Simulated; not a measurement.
Runs of the program on Ga2AsP. Symmetry: R3m, No. 160, trigonal system. The conventional cell has a = 3.930 Å, b = 3.930 Å, c = 19.252 Å, α = 90.00°, β = 90.00°, γ = 120.00°. As (site symmetry 3m) has 4 Ga at 2.42 to 2.45 Å as nearest neighbours. Around Ga (site symmetry 3m) lie 1 P at 2.36 Å and 3 As at 2.42 Å. Around Ga (site symmetry 3m) lie 3 P at 2.39 Å and 1 As at 2.45 Å. P (site symmetry 3m) is surrounded by 4 Ga at 2.36 to 2.39 Å. The cell comes from a database or a generator and needn't be the stable form of this composition.

```csv
task,level,cutoff (eV),points for each segment of the path,gap on the mesh (eV),pressure (GPa),V0 of scaled cells (Å³/atom),B0 (GPa),largest force (eV/Å)
band structure,LDA,420,14,(a),-2.5,-,-,0.01
equation of state,PBEsol,420,-,-,-,21.35,77,-
band structure,r2SCAN,500,14,1.46,(c),-,-,0.02
equation of state,r2SCAN,500,-,-,-,21.47,(b),-
equation of state,LDA,420,-,-,-,(d),82,-
```

Alike in all rows: potentials or basis built-in PAW; no spin polarisation; cell as given; k mesh 8 × 8 × 8; smearing fermi-dirac 0.05 eV.

**Question.** Estimate the missing entries.

**Answer.** (a) 0.80; (b) 80; (c) 0.0; (d) 20.76.

Caveats: the cell was scaled at fixed shape and fractional positions, which overstates the stiffness of a crystal with free parameters, most of all of layers and chains (some runs); the PAW data sets come from PBE, with cores solved anew for the run's functional, which leaves a small shift of forces and pressure (some runs); the PAW data sets were made with another functional, which shifts forces and pressure a little (some runs).

A k mesh can miss the band edges, and the runs leave out spin-orbit coupling on As, Ga.

Runs at the PBE level aren't shown here.

Wall times with 4 atoms in the input: LDA band structure, 28 s; r2SCAN band structure, 37 s; LDA equation of state, 66 s; PBEsol equation of state, 72 s; r2SCAN equation of state, 2.3 min. They ran on one thread of Intel Xeon at 2.3 GHz. The times give a sense of scale, and aren't a controlled comparison. The hosts were shared, and the program was a development build.
